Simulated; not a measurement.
Theory: DFT PBE, scalar-relativistic, plane waves, PAW. Settings: cutoff 420 eV, Γ-centred meshes no coarser than 0.19 Å⁻¹ for metals and 0.3 Å⁻¹ for insulators (2π included), Gaussian smearing.

All energies are static (0 K, no zero-point motion). Only the structures computed here compete, so a lower one can exist. For metals, differences of a few meV/atom aren't resolved. Spin–orbit coupling is left out. No run is spin-polarised.

6 distinct structures were compared, and only named types are asked about.

Task: Which is lower for Ti3Sb, the Li3N or the A15 structure, and by how much?

Result: The A15 structure, by 1083 meV/atom. It takes 17.8 Å³/atom against 25.1.

Task: Which is lower for Ti3Sb, the Li3N or the TiAl3 (D0_22) structure, and by how much?

Result: The TiAl3 (D0_22) structure, by 1028 meV/atom. It takes 18.0 Å³/atom against 25.1.

Task: Which is lower for Ti3Sb, the Li3N or the ReO3 structure, and by how much?

Result: The Li3N structure, by 865 meV/atom. It takes 25.1 Å³/atom against 34.1.

Time and hardware: 8 of the runs behind this (PBE cell relaxation; inputs of 2 to 16 atoms) took 37 s to 4.6 min of wall time each (median 87 s), on 1 to 4 threads of various Arm Neoverse and Intel Xeon processors. The hosts were shared with other jobs. The program was a development build.
